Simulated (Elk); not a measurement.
**LiVS2: levels along high-symmetry lines**

```
Li V S
1.0
     3.38030    0.00000    0.00000
    -1.69015    2.92743    0.00000
     0.00000    0.00000    6.13810
Li V S
1 1 2
Cartesian
  0.0000 0.0000 3.0690
  0.0000 0.0000 0.0000
  0.0000 1.9516 1.4425
  1.6902 0.9758 4.6956
```

Atom numbers follow the list: Li1, V2, S3, S4.

The geometry is COD entry 1528269, unchecked; take it as a test cell.

Runs of this kind can end on a higher state of the open shell or of the magnetic order, so this needn't be the ground state of the method.

These are results of DFT, PBE, all-electron APW+lo, Dirac cores, scalar-relativistic bands in Elk 11.2.3 with local patches, not measurements.

Settings: a Γ-centred 11×11×6 k mesh, Fermi–Dirac smearing of 0.0272 eV, R·Kmax = 8 on the mean sphere radius, lmax = 10, spin-polarised from start moments V2 up, ending with a cell moment of 1.81 μB; Elk's stock basis has no local orbital for empty d or f shells, so empty levels can lie too high; no run of a second program bears this one out, and levels, gaps and moments can depend on Elk's basis and start.

Points in fractions of the reciprocal vectors of this cell: Γ (0, 0, 0), M (0.5, 0, 0), K (0.333, 0.333, 0), A (0, 0, 0.5), L (0.5, 0, 0.5), H (0.333, 0.333, 0.5). The path joins them by straight lines in the order Γ–M–K–Γ–A–L–H–A–L; legs that retrace an earlier one aren't tabulated. Energies are in eV from the Fermi level.

List the spin-down levels at M between -5 and 5 eV.

-4.01, -3.68, -3.08, -2.43, -0.04, 1.80, 2.03, 2.89, 3.03, 4.81.

List the spin-up levels at M between -5 and 5 eV.

-4.10, -4.02, -3.44, -2.50, -1.31, -0.03, 0.31, 2.18, 2.30, 4.60.

List the spin-down levels at A between -5 and 5 eV.

-3.71, -2.94 (×2), -0.84 (×2), 0.72 (×2), 1.06, 2.89 (×2).

What is the band gap?

none: bands cross the Fermi level, a metal.

Cost: the Elk run behind this (4 atoms in its input) took 31 min on one thread (processor not recorded).
